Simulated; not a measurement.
# Sr: a relaxation

The task is a relaxation on Sr. The structure is shown as the input types it.

Computed with an electronic-structure code (DFT, PBEsol, PAW with the program's default frozen-core files, scalar-relativistic; relaxation of cell and atoms, unless a step's input says otherwise).

### 1 Starting point

It takes space group P6_3/mmc (No. 194, hexagonal). Conventional cell: a = 4.310 Å, b = 4.310 Å, c = 7.050 Å, α = 90.00°, β = 90.00°, γ = 120.00°. Around Sr (site symmetry -6m2) lie 12 Sr at 4.31 Å.

As a file:

```cif
data_structure
_symmetry_space_group_name_H-M 'P 1'
_symmetry_Int_Tables_number 1
_cell_length_a 4.3100
_cell_length_b 4.3100
_cell_length_c 7.0500
_cell_angle_alpha 90.000
_cell_angle_beta 90.000
_cell_angle_gamma 120.000
_cell_volume 113.42
loop_
_atom_site_label
_atom_site_type_symbol
_atom_site_fract_x
_atom_site_fract_y
_atom_site_fract_z
_atom_site_occupancy
Sr1 Sr 0.33333 0.66667 0.25000 1
Sr2 Sr 0.66667 0.33333 0.75000 1
```

### 2 The calculation

File input.yaml:

```yaml
crystal:
  lattice:
    - [4.31, 0.0, 0.0]
    - [-2.155, 3.73256949031, 0.0]
    - [0.0, 0.0, 7.05]
  atoms:
    - { symbol: Sr, position: [0.333333333333, 0.666666666667, 0.25] }
    - { symbol: Sr, position: [0.666666666667, 0.333333333333, 0.75] }
kpoints:
  mp_grid: { grid: [12, 12, 6] }
scf:
  occupations: { method: fermi_dirac, width: 0.1 }
  max_iter: [1, 2]
hamiltonian:
  xc: pbesol
  pseudopotentials: { kind: paw }
relax:
  f_tol: 0.002
  max_steps: 80
  cell: {}
output:
  forces: true
  stress: true
```

Started as:

```console
dft run input.yaml --threads 1 --pin off --max-ram 2560MiB --backend cpu --events-out ev --progress --plain --runs-dir out
```

Standard output:

```text
Error: YAML parse error: error: line 13 column 13: expected string scalar
  --> <input>:13:13
   |
11 | scf:
12 |   occupations: { method: fermi_dirac, width: 0.1 }
13 |   max_iter: [1, 2]
   |             ^ expected string scalar
14 | hamiltonian:
15 |   xc: pbesol
   |
```

Wall time 0.03 s (1 thread of Intel Xeon Platinum 8259CL at 2.50GHz (Skylake/Cascade Lake), shared host); peak memory 0.027 GiB.

### 3 What went wrong

Nothing was computed: the input was turned down at the start. Its message: «line 13 column 13: expected string scalar»

Look at the input: scf.max_iter is [1, 2]. The key wants another kind of value (number, word, list or true/false) than the one typed.

Fix: delete scf.max_iter (the default then holds).

### 4 The mended run

Changes to input.yaml since step 2:

```diff
@@ -12,3 +12,2 @@
   occupations: { method: fermi_dirac, width: 0.1 }
-  max_iter: [1, 2]
 hamiltonian:
```

Started as:

```console
dft run input.yaml --threads 1 --pin off --max-ram 2560MiB --backend cpu --events-out ev --progress --plain --runs-dir out
```

The main lines of its log:

```text
[...]
Basis set: ecut = 420 eV, 2213 PW (Γ), exchange–correlation on 60×60×96 points (8 copies of the dense FFT grid, shifted against one another)
[...]
k-points: 76 of 864
[...]
SCF iter   1: F=—  HF=-6984.437268 eV  |F-HF|=—  |Δ(HF+E_count)|=         —  Δρ=1.64e-3  dr2=5.38e-3  ethr=1.77e-3  ⟨swp⟩=9.0  Hψ=17750  notcnv=0
[...]
preconditioner: auto → Kerker (q_TF=auto, 2.043 Å⁻¹)  [metal: Δε(μ)=0.050 eV  Ē_g=3.463 eV  σ=0.100 eV  W_gap=0.12  n_scr=22 (ndim 8)  ℏωp=7.0 eV  f_vac=0.000  D(μ)=2.64/eV (n_scr^D=22)]
SCF iter   2: F=—  HF=-6984.437774 eV  |F-HF|=—  |Δ(HF+E_count)|=   5.06e-4  Δρ=1.01e-3  dr2=2.80e-3  ethr=2.69e-5  ⟨swp⟩=2.0  Hψ=2371  notcnv=0
[...]
relax step   1: F+E_penalty+E_count = -6984.43718752 eV  Δ(F+E_penalty+E_count) = +0.000e0 eV  max|allowed force component| = 3.123e-17 eV/Å  Δτ_max = 0.0000 Å  P = -0.848 GPa  Ω = 113.416 Å³  (6 SCF iters, dr2 threshold 1.00e-7 eV, accepted)
[...]
Basis set: ecut = 420 eV, 2177 PW (Γ), exchange–correlation on 60×60×96 points (8 copies of the dense FFT grid, shifted against one another)
[...]
relax step   2: F+E_penalty+E_count = -6984.45035224 eV  Δ(F+E_penalty+E_count) = -1.316e-2 eV  max|allowed force component| = 4.742e-17 eV/Å  Δτ_max = 0.0000 Å  P = -0.591 GPa  Ω = 110.503 Å³  energy of the carried Pulay correction = +3.655e-5 eV  (4 SCF iter
[...]
Basis set: ecut = 420 eV, 1985 PW (Γ), exchange–correlation on 60×60×96 points (8 copies of the dense FFT grid, shifted against one another)
[...]
relax step   3: F+E_penalty+E_count = -6984.46121014 eV  Δ(F+E_penalty+E_count) = -1.086e-2 eV  max|allowed force component| = 7.864e-17 eV/Å  Δτ_max = 0.0000 Å  P = +0.055 GPa  Ω = 104.349 Å³  energy of the carried Pulay correction = +1.170e-4 eV  (5 SCF iter
[...]
Basis set: ecut = 420 eV, 1997 PW (Γ), exchange–correlation on 60×60×96 points (8 copies of the dense FFT grid, shifted against one another)
[...]
relax step   4: F+E_penalty+E_count = -6984.46128636 eV  Δ(F+E_penalty+E_count) = -7.622e-5 eV  max|allowed force component| = 8.558e-17 eV/Å  Δτ_max = 0.0000 Å  P = -0.003 GPa  Ω = 104.845 Å³  energy of the carried Pulay correction = +1.103e-4 eV  (4 SCF iter
[...]
SCF iter   3: F=—  HF=-6984.461191 eV  |F-HF|=—  |Δ(HF+E_count)|=   4.43e-8  Δρ=8.85e-7  dr2=3.05e-10  ethr=1.56e-10  ⟨swp⟩=2.4  Hψ=2114  notcnv=0
SCF iter   4: F=-6984.461191 eV  HF=-6984.461191 eV  |F-HF|=0.00e0  |Δ(HF+E_count)|=  9.09e-11  Δρ=1.55e-7  dr2=1.20e-11  ethr=1.00e-12  ⟨swp⟩=7.1  Hψ=6110  notcnv=0
[...]
relax step   5: F+E_penalty+E_count = -6984.46119142 eV  Δ(F+E_penalty+E_count) = +9.494e-5 eV  max|allowed force component| = 8.789e-17 eV/Å  Δτ_max = 0.0000 Å  P = -0.003 GPa  Ω = 104.845 Å³  stress off target by 5.74e-3 GPa  SCF on the basis re-selected at 
[...]
SCF converged after 4 iterations
Free energy (F): -6984.461191 eV
[...]
E sigma→0 (E₀):  -6984.415544 eV
[...]
Fermi energy:    5.302328 eV
[...]
  P = ⅓ Tr σ = -0.0033 GPa (-0.033 kbar)
--- Relaxed structure (4 steps of the walk, 4 accepted, 1 SCFs on fresh bases) ---
[...]
```

Run time: 27 s. Hardware: 1 thread of Intel Xeon Platinum 8259CL at 2.50GHz (Skylake/Cascade Lake), shared host; peak memory 0.5 GiB.

### 5 Summary of results

| quantity | value |
| --- | --- |
| first try | refused |
| cause | value of the wrong kind |
| second try | converged |
| energy (zero set by the potentials) | -6984.4612 eV |
| pressure | 0.00 GPa |
| gap on the mesh | none (metal on this mesh) |
| largest force | 0.000 eV/Å |

What this shows: The second try converges.
